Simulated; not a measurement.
Set up this calculation, as the native input.

```
Task                : single point
Functional          : PBE
Potentials or basis : built-in PAW
Cutoff              : 420 eV (not typed: the program's choice for these potentials)
k mesh              : 7 × 7 × 5
Occupations         : fermi-dirac, width 0.05 eV
Spin                : no spin polarisation
```

Crystal: In3Pd2.

```
CELL_PARAMETERS angstrom
4.56122 0.00000 0.00000
-2.28061 3.95013 0.00000
0.00000 0.00000 5.56368
ATOMIC_POSITIONS crystal
In 0.66667 0.33333 0.35512
In 0.33333 0.66667 0.64488
In 0.00000 0.00000 0.00000
Pd 0.66667 0.33333 0.84998
Pd 0.33333 0.66667 0.15002
```

The cell comes from a database or a generator and needn't be the stable form of this composition.

One way to write it, as run:

input.yaml

```yaml
crystal:
  lattice:
    - [4.5612204187, 0.0, 0.0]
    - [-2.2806102093, 3.9501327548, 0.0]
    - [0.0, 0.0, 5.56368455]
  atoms:
    - { symbol: In, position: [0.6666666667, 0.3333333333, 0.35511749] }
    - { symbol: In, position: [0.3333333333, 0.6666666667, 0.64488251] }
    - { symbol: In, position: [0.0, 0.0, 0.0] }
    - { symbol: Pd, position: [0.6666666667, 0.3333333333, 0.84998087] }
    - { symbol: Pd, position: [0.3333333333, 0.6666666667, 0.15001913] }
hamiltonian:
  xc: pbe
  pseudopotentials: { kind: paw }
kpoints:
  mp_grid: { grid: [7, 7, 5] }
scf:
  occupations: { method: fermi_dirac, width: 0.05 }
output:
  forces: true
  stress: true
  eigenvalues: true
```

Potentials or basis: built-in PAW.

Command:

```bash
$ dft run input.yaml --threads 2 --pin off --max-ram 5120MiB --backend cpu --events-out ev --progress --plain --runs-dir out
```

Results of the run:

```
Pressure               : 2.9 GPa
Largest force          : 0.021 eV/Å
Band gap on the k mesh : none (metal or under the smearing width)
```

Wall time 4.1 s on 2 threads of Arm Neoverse V1 (shared host), peak memory 0.43 GiB.
